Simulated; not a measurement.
Method: DFT PBE, scalar-relativistic, plane waves, PAW. All cells share a 420 eV cutoff and Γ-centred k meshes spaced about 0.3 Å⁻¹ or finer (0.25 for metals, 2π included). No spin polarisation.

A search over trial structures of CdF₂ gave this relaxed cell.

```
Cd F
1.0
     0.00000    2.74065    2.74065
     2.74065    0.00000    2.74065
     2.74065    2.74065    0.00000
Cd F
1 2
Direct
  0.00000 0.00000 0.00000
  0.75000 0.75000 0.75000
  0.25000 0.25000 0.25000
```

**Question.** Is this structure dynamically stable?

**Answer.** As far as tested, yes. The phonons on a 2×2×2 q mesh of the computed 3-atom cell show no imaginary mode. After random moves of the atoms it relaxes back. The optical modes at Γ run from 193 to 285 cm⁻¹ without the long-range field that lifts LO modes in polar insulators, and the highest mode on the mesh lies at 378 cm⁻¹. The cell is of the fluorite type. Cd is surrounded by 8 F at 2.37 Å; around F lie 4 Cd at 2.37 Å and 6 F at 2.74 Å. It has the structure into which a cell as deposited in COD relaxes.

Wall-clock times, where recorded: PBE cell relaxation (3 runs, 3 atoms), 11 to 12 s each on one thread; PBE phonon run, 95 s on 3 threads. They ran on Intel Xeon at 2.5 GHz (Skylake/Cascade Lake). Each time covers all that its run computed. The hosts were shared, and the program was a development build.
